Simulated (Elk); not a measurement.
The system is MgS (Niningerite).

```
S Mg
1.0
     0.00000    2.60165    2.60165
     2.60165    0.00000    2.60165
     2.60165    2.60165    0.00000
S Mg
1 1
Direct
  0.50000 0.50000 0.50000
  0.00000 0.00000 0.00000
```

Base run:

```yaml
Program: Elk 11.2.3 (patched build)
Functional: PBEsol
Potentials_or_basis: APW+lo
rgkmax: 8
k_mesh: 9 × 9 × 9
Occupations: fermi-dirac, width 0.05 eV
Spin: no spin polarisation
```

Its results: band gap on the k mesh 2.84 eV, indirect (least direct gap 3.60 eV).

**Question.** The run is repeated on the same cell with these changes: functional from PBEsol to LDA. What comes out?

**Answer.** Band gap on the k mesh 2.69 eV, indirect (least direct gap 3.48 eV).

Caveats: the mesh misses the band edges, which the band path finds closer together.

Wall times with 2 atoms in the input: LDA band structure, 8.1 s; PBEsol band structure, 8.3 s. They ran on 2 threads of Intel Xeon Platinum 8581C (Emerald Rapids). This isn't a like-for-like benchmark. The hosts were shared, so the times are rough.
